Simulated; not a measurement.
K4Br2O, a database entry at a rescaled volume

```
K O Br
1.0
     0.00000    5.13215    0.00000
     5.13215    0.00000    0.00000
     2.56607    2.56607   -8.24286
K O Br
4 1 2
Direct
  0.50000 0.00000 0.00000
  0.00000 0.50000 0.00000
  0.15530 0.15530 0.68940
  0.84470 0.84470 0.31060
  0.00000 0.00000 0.00000
  0.35390 0.35390 0.29220
  0.64610 0.64610 0.70780
```

Single point with PBE, no spin polarisation. Cutoff 420 eV, PAW datasets, 5×5×5 Γ-centred k mesh, fermi-dirac filling (width 0.1 eV).

Task: Describe some of the short contacts.

Result: K–O at 2.56 Å: least valence density 0.19 e/Å³ and ELF 0.07 there, a closed-shell (ionic or weak) contact. Br–K at 3.27 Å: least valence density 0.08 e/Å³ and ELF 0.04 there, a closed-shell (ionic or weak) contact. Both are smooth PAW fields, read partly inside the augmentation spheres.

Task: Is there a gap, and of what kind?

Result: The gap is 1.03 eV, direct at the points sampled.

Task: What does the stress say?

Result: The pressure is 0.9 GPa (compression positive), so with the atoms held at these fractions the cell would first expand.

Task: Are the atoms at rest?

Result: Nearly at rest: the largest force is 0.028 eV/Å.

Task: Which element gives electrons and which takes them?

Result: Bader charges in e: K +0.77 to +0.81, Br -0.84, O -1.46. In the mean K gives up most and O takes most.

Origin: a database entry at a rescaled volume.

Time and hardware: the run behind this (7 atoms in its input) took 29 s of wall time on one thread (processor not recorded). The program was a development build.
